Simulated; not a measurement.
Method: DFT PBE, scalar-relativistic, plane waves, PAW. All cells share a 420 eV cutoff and Γ-centred k meshes spaced at most about 0.3 Å⁻¹ (about 0.25 or finer for metals, 2π included). Spin is collinear.

These are static total energies at zero pressure.

Two relaxed structures of CrI₂:

A. (parallel moments up to 3.7 μB)

```xyz
3
Lattice="4.1656 0.0000 0.0000 0.0000 4.1656 0.0000 0.0000 0.0000 5.5077" Properties=species:S:1:pos:R:3 pbc="T T T"
Cr    0.0000    0.0000    0.0000
I     0.0000    0.0000    2.7538
I     2.0828    2.0828    0.0000
```

B. (parallel moments up to 3.7 μB)

```xyz
6
Lattice="2.0896 -3.5038 0.0000 2.0896 3.5038 0.0000 0.0000 0.0000 14.8142" Properties=species:S:1:pos:R:3 pbc="T T T"
Cr    2.0896    1.1421   13.0306
Cr    2.0896   -1.1421    5.6235
I     2.0896   -1.1333   11.4179
I     2.0896    1.1333    4.0108
I     2.0896   -3.4168    7.2391
I     2.0896    3.4168   14.6461
```

Question: Which would you expect to be lower, and how large is the difference?

Answer: B is lower, by 166 meV/atom. A has space group P4/mmm (No. 123), 31.9 Å³/atom and no gap on its mesh; B has space group Cmc2_1 (No. 36), 36.2 Å³/atom and no gap. Counting I atoms around Cr (those within 1.25 times the shortest such distance or 1.15 times the sum of covalent radii), A and B both have Cr 6. Origin: A, invented; B, reached from a cell as deposited in COD. The lowest form computed isn't among them: it has space group C2/m (No. 12), 39.3 Å³/atom, is reached from a Materials Project cell and lies 25 meV/atom below the best shown.

No dispersion correction is applied, so the spacing and binding between layers, chains or molecules are poorly described (Cmc2_1), and this can change margins and order among such cells. These runs have no spin–orbit coupling, which can matter for I. No Hubbard U is applied to the 3d shell of Cr. Another magnetic order may lie lower. Cells relaxed within their symmetry can be saddle points. Some types were kept out of the candidates beforehand, so the set may lack a known form.
